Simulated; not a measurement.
YRh: course of a relaxation

Level of theory: DFT PBEsol, scalar-relativistic, plane waves, PAW. Settings: 420 eV cutoff, 16×16×16 k-mesh, Gaussian smearing of 0.10 eV, no spin polarisation.

What was changed: biaxial strain in the a-b plane, c and atoms relaxed: +2.0 %.

Command:

```bash
dft run input.yaml --threads 1 --pin off --max-ram 2560MiB --backend cpu --events-out ev --progress --plain --runs-dir out
```

Input:

```yaml
crystal:
  lattice:
    - [3.4510640475, 0.0, 0.0]
    - [0.0, 3.4510640475, 0.0]
    - [0.0, 0.0, 3.3427953715]
  atoms:
    - { symbol: "Y", position: [0.5, 0.5, 0.5] }
    - { symbol: Rh, position: [0.0, 0.0, 0.0] }
basis:
  ecutwfc: 420
kpoints:
  mp_grid: { grid: [16, 16, 16] }
hamiltonian:
  xc: pbesol
scf:
  occupations: { method: gaussian, width: 0.1 }
output:
  forces: true
  stress: true
  eigenvalues: true
relax:
  adjacent_minimum: "off"
  f_tol: 0.008
  max_steps: 40
  cell: { stress_tol: 0.015, fix: [a, b, gamma] }
```

F is the free energy. Steps run on the plane waves of an earlier cell, but the last one, and at times one on the way, on a freshly chosen basis, so a repeated geometry can differ a little in energy. The held parts of the cell keep their stress, so P needn't end at zero.

Steps:

```
step F − F(1) (eV) largest force component (eV/Å) V (Å³/atom) P (GPa)
   1         0.0000                           0.000       19.906    -3.20
   2        -0.0005                           0.000       19.510    -0.97
   3        -0.0025                           0.000       19.703    -2.08
   4        -0.0025                           0.000       19.697    -2.05
   5        -0.0024                           0.000       19.697    -2.05
```

Relaxed structure:

```
CELL_PARAMETERS angstrom
3.45106 0.00000 0.00000
0.00000 3.45106 0.00000
0.00000 0.00000 3.30776
ATOMIC_POSITIONS crystal
Y 0.50000 0.50000 0.50000
Rh 0.00000 0.00000 0.00000
```

The structure is tetragonal, space group P4/mmm (No. 123). Conventional cell: a = 3.451 Å, b = 3.451 Å, c = 3.308 Å, α = 90.00°, β = 90.00°, γ = 90.00°. Y (site symmetry 4/mmm) is surrounded by 8 Rh at 2.95 Å and 2 Y at 3.31 Å. Rh (site symmetry 4/mmm) is surrounded by 8 Y at 2.95 Å and 2 Rh at 3.31 Å.

The run converged. It took 76 s on 1 thread of Arm Neoverse V1, with other jobs on the host, peak memory 0.52 GiB.